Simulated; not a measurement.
# VN: energy along a strain

VN, P-6m2, a = 2.734 Å, c = 2.641 Å (as given, not relaxed at this level: 2.0 GPa). This isn't the usual stable structure of the compound. The program: PBE, PAW, 420 eV, Γ-centred 18×18×18 mesh on 2 atoms, Gaussian smearing 0.15 eV; no spin polarisation. Cell vectors (Å): 2.734 0.000 0.000; -1.367 2.368 0.000; 0.000 0.000 2.641. The cell is strained by x per cent times the pattern (1 -1 0 0 0 0) in the order xx yy zz yz xz xy (engineering shears), with fractional coordinates held. y is the free energy over the start, V0 = 8.549 Å³/atom. Points with a strain past 8.5 % were computed too (3) and aren't used here.

```
x (%) y (meV/atom)
-7.50             ?
-5.00         65.74
-2.50         15.70
 0.00          0.00
 2.50         14.84
 5.00         59.50
 7.50        133.93
```

Task: Fit y = c1 x + c2 x² + c3 x³ to the other rows, get the stiffness along the pattern, and predict the missing energy.

Result: Least squares on the rows shown. y = −0.24050 x + 2.5075 x² − 0.012949 x³. The clamped-ion stiffness p·C·p = 2 × 25.07 eV × 160.2 / 8.549 Å³ = 940 GPa (second derivative at the start, which stands under stress). At x = -7.50 the fit asked for gives 148.31 meV/atom. The run gave 154.30 meV/atom, so the fit is 5.99 meV/atom too low, 3.9 % of the span of the series, against an rms of 0.40 meV/atom on the fitted rows. The row lies outside the fitted range. With a term in x⁴ added, a fit to the same known rows predicts 155.26 meV/atom, so most of the miss is curvature that the known rows already hold.

Cost: 10 runs of about 3.4 core-minutes in all, on Intel Xeon Processor @ 2.70GHz (shared hosts).